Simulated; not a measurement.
**Hf: the effect of functional**

Hf:

```xyz
1
Lattice="-1.7682 1.7682 1.7682 1.7682 -1.7682 1.7682 1.7682 1.7682 -1.7682" Properties=species:S:1:pos:R:3 pbc="T T T"
Hf    0.0000    0.0000    0.0000
```

This isn't the form of Hf at room conditions, which is hcp.

The cell isn't the ideal one: volume scaled by 0.94.

Alike in all runs:

* Program: an electronic-structure code
* Task: single point
* Potentials or basis: all-electron LAPW, scalar-relativistic
* Cutoff: 225 eV (chosen from the basis error)
* Basis error allowed: 0.001 eV/atom
* k mesh: 10 × 10 × 10
* Occupations: fermi-dirac, width 0.05 eV
* Spin: no spin polarisation

| functional | pressure (GPa) |
| --- | --- |
| LDA | ? |
| PBEsol | -3.7 |
| r2SCAN | 0.3 |

**Question.** What does the run with functional LDA give?

**Answer.** Pressure -7.8 GPa.

Wall times: LDA single point, 1.9 s; PBEsol single point, 1.9 s; r2SCAN single point, 2.5 s. They ran on one thread of AMD EPYC 9R45 (Zen 5). Each time covers all that its run computed. The hosts were shared, and the program was a development build.
